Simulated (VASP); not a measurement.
Write the native input for VASP 6.6.1 that does the following.

* Task: relaxation of the atoms
* Functional: PBEsol
* Potentials or basis: VASP PAW PBE potentials, release 64 (Si, C)
* Cutoff: 450 eV
* k mesh: 2 × 3 × 3
* Occupations: gaussian, width 0.03 eV
* Spin: collinear spin, ferromagnetic start
* Starting moments: [0.0, 0.0, 0.0, 0.0, 0.0, 0.0, 0.0, 0.0, 0.0, 0.0, 0.0, 0.75, 0.75, 0.75, 0.0, 0.0, 0.0, 0.0, 0.0, 0.75, 0.0, 0.0, 0.0] μB
* Dq: -1
* Further INCAR settings: LREAL = Auto; ALGO = Normal; EDIFF = 1e-05; IBRION = 2; EDIFFG = -0.03; NSW = 40; NELECT = 93.0

The structure of Si11C12 (a cell with a defect) lies in POSCAR:

```
Si11C12
1.0
    0.0000000000      6.5370000000      6.5370000000
    4.3580000000      0.0000000000      4.3580000000
    4.3580000000      4.3580000000      0.0000000000
Si C
11 12
Direct
    0.0000000000      0.0000000000      0.5000000000
    0.0000000000      0.5000000000      0.0000000000
    0.0000000000      0.5000000000      0.5000000000
    0.3333330000      0.0000000000      0.0000000000
    0.3333330000      0.0000000000      0.5000000000
    0.3333330000      0.5000000000      0.0000000000
    0.3333330000      0.5000000000      0.5000000000
    0.6666670000      0.0000000000      0.0000000000
    0.6666670000      0.0000000000      0.5000000000
    0.6666670000      0.5000000000      0.0000000000
    0.6666670000      0.5000000000      0.5000000000
    0.0833333333      0.1250000000      0.1250000000
    0.0833333333      0.1250000000      0.6250000000
    0.0833333333      0.6250000000      0.1250000000
    0.0833333333      0.6250000000      0.6250000000
    0.4166663333      0.1250000000      0.1250000000
    0.4166663333      0.1250000000      0.6250000000
    0.4166663333      0.6250000000      0.1250000000
    0.4166663333      0.6250000000      0.6250000000
    0.7500003333      0.1250000000      0.1250000000
    0.7500003333      0.1250000000      0.6250000000
    0.7500003333      0.6250000000      0.1250000000
    0.7500003333      0.6250000000      0.6250000000
```

The input as run:

INCAR

```
SYSTEM = Si11C12
  ALGO = Normal
  EDIFF = 1E-5
  EDIFFG = -0.03
  ENCUT = 450
  GGA = PS
  IBRION = 2
  ISIF = 2
  ISMEAR = 0
  ISPIN = 2
  KPAR = 4
  LASPH = .True.
  LCHARG = .False.
  LORBIT = 11
  LREAL = Auto
  LWAVE = .False.
  MAGMOM = 0 0 0 0 0 0 0 0 0 0 0 0.75 0.75 0.75 0 0 0 0 0 0.75 0 0 0
  NELECT = 93.0
  NELM = 120
  NSW = 40
  PREC = Accurate
  SIGMA = 0.03
```

KPOINTS

```
k-points
0
Gamma
  2 3 3
  0 0 0
```

Potentials or basis: VASP PAW PBE potentials, release 64 (Si, C).

The run is started by

```console
$ cat potpaw_PBE.64/Si/POTCAR potpaw_PBE.64/C/POTCAR > POTCAR
$ mpirun -np 4 vasp_std > vasp.out
```

Results of the run:

* Energy gained by relaxing: 24.6 meV/atom
* Ionic steps: 16
* Largest force after relaxing: 0.024 eV/Å
* Band gap on the k mesh: none (metal or under the smearing width)
* Net moment: 0.74 μB per cell
* Site moments: Si -0.00, +0.00; C +0.01, +0.09, +0.00, +0.02, +0.13 μB
* Valence electrons inside the program's atomic spheres: Si 1.72, 1.70, 1.69; C 2.46, 2.55, 2.54, 2.50, 2.56

Caveat: the k mesh is coarse (spacing up to 0.42 Å⁻¹), so the values aren't converged; the cell is charged against a uniform background, so pressure and absolute levels hang on convention; the PAW data sets were made with another functional, which shifts forces and pressure a little.

Run time: 15 min on 4 MPI ranks on Intel(R) Xeon(R) 6975P-C (Granite Rapids), with other jobs on the host, peak memory 0.6 GiB a rank.
